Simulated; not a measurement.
Here is a calculation.

input.yaml

```yaml
crystal:
  lattice:
    - [0.0, 2.8554778772, 2.8554778772]
    - [2.8554778772, 0.0, 2.8554778772]
    - [2.8554778772, 2.8554778772, 0.0]
  atoms:
    - { symbol: P, position: [0.75, 0.75, 0.75] }
    - { symbol: Al, position: [0.0, 0.0, 0.0] }
hamiltonian:
  xc: { exchange: pbe, correlation: pbe, exx: { coeff: 0.25, omega: 0.3 } }
  pseudopotentials: { kind: nc, accuracy: standard }
kpoints:
  mp_grid: { grid: [5, 5, 5] }
scf:
  occupations: { method: gaussian, width: 0.02 }
output:
  forces: true
  stress: true
  eigenvalues: true
```

Potentials or basis: PseudoDojo standard (PBE files).

Run with:

```console
$ dft run input.yaml --threads 1 --pin off --max-ram 2560MiB --backend cpu --events-out ev --progress --plain --runs-dir out
```

(1) What does it give for the band gap on the k mesh?

(2) What does it give for the pressure?

## Answers

(1) 2.52 eV, indirect (least direct gap 2.91 eV).

(2) -8.3 GPa.

Caveat: odd divisions of the mesh miss points on the zone boundary, where band edges often lie, so the gap on the mesh can be too wide; the potentials were made for another functional, which shifts forces and pressure; the thresholds are loose for stress.

The HSE03 single point behind this (2 atoms in its input) took 12 s of wall time on one thread of Arm Neoverse V2, with a peak memory of 0.52 GiB. The host was shared with other jobs. The program was a development build.
